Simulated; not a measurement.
Level of theory: DFT PBE, scalar-relativistic, plane waves, PAW.

Settings: cutoff 420 eV, Γ-centred mesh 9×9×6 on the computed 4-atom cell, Gaussian smearing of 0.02 eV; no spin polarisation.

Structure with the computed forces (eV/Å) in the last three columns:

```xyz
4
Lattice="3.9287 0.0064 -0.0192 -1.9588 3.4079 0.0230 -0.0268 0.0216 5.5188" Properties=species:S:1:pos:R:3:forces:R:3 pbc="T T T" pressure_GPa=-10.23
Li    0.0799   -0.1163    2.6455   -0.1050    0.5660    0.1670
Ag    1.8866    1.1956    0.0047    0.1780   -0.0200    0.8350
C     1.9333    1.0890    3.5481    0.1730    1.3150  -10.2670
C     1.9587    1.2849    2.0645   -0.2460   -1.8610    9.2650
```

Stress tensor (GPa, compression positive):

```
 -1.04   0.21   0.47
  0.21   0.36   4.55
  0.47   4.55 -30.00
```

Run time: the PBE single point behind this (4 atoms in its input) took 78 s on one thread (processor not recorded). The program was a development build.
